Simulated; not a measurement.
Debugging a calculation of Al3Ru2

The input below was meant for crystalline Al3Ru2, with PBEsol, plane waves and PAW.

```yaml
crystal:
  lattice:
    - [-1.538900875, 1.538900875, 7.14310203]
    - [1.538900875, -1.538900875, 7.14310203]
    - [1.538900875, 1.538900875, -7.14310203]
  atoms:
    - { symbol: Al, position: [0.0, 0.0, 0.0] }
    - { symbol: Al, position: [0.80618462, 0.80618462, 0.0] }
    - { symbol: Al, position: [0.19381538, 0.19381538, 0.0] }
    - { symbol: Ru, position: [0.60586857, 0.60586857, 0.0] }
    - { symbol: Ru, position: [0.39413143, 0.39413143, 0.0] }
basis:
  ecutwfc: 420
kpoints:
  mp_grid: { grid: [16, 16, 16] }
hamiltonian:
  xc: pbesol
scf:
  occupations: { method: gaussian, width: 0.1 }
output:
  forces: true
  stress: true
  eigenvalues: true
  force: true
```

Command:

```bash
dft run input.yaml --threads 1 --pin off --max-ram 2560MiB --backend cpu --events-out ev --progress --plain --runs-dir out
```

Output, shortened:

```text
Error: YAML parse error: error: line 24 column 3: unknown field `force`, expected one of write_density, write_potential, write_potential_components, volumetric_format, write_bands, fatbands, populations, hubbard, elf, band_densities, bader, dos, optics, efg, charged_corrections, wannier …
  --> <input>:24:3
   |
22 |   stress: true
23 |   eigenvalues: true
24 |   force: true
   |   ^ unknown field `force`, expected one of write_density, write_potential, write_potential_components, volumetric_format, write_bands, fatbands, populations, hubbard, elf, band_densities, bader, dos, optics, efg, charged_corrections, wannier, polarization, topological_invariants, transmission …
25 | checkpoint: { write: ck, compress: false, write_wavefunctions: fals…
   |
```

Question: Which fault does the input hold?
A. A Hubbard U on a shell that the atom lacks
B. An atom listed twice
C. Lattice vectors in bohr read as angstrom
D. A key that the program doesn't know
E. A cutoff far under the potentials' need

Answer: D. The parser takes only the keys that it knows. The cure is the key removed, its setting being given under the right name.

Fix:

```diff
 output:
-  force: true
```

Result of the mended run: a pressure of -1.03 GPa, a largest force of 0.032 eV/Å, no gap.

Time of the mended run: 30 s on 1 thread of Arm Neoverse V2 (shared host), peak memory 0.64 GiB.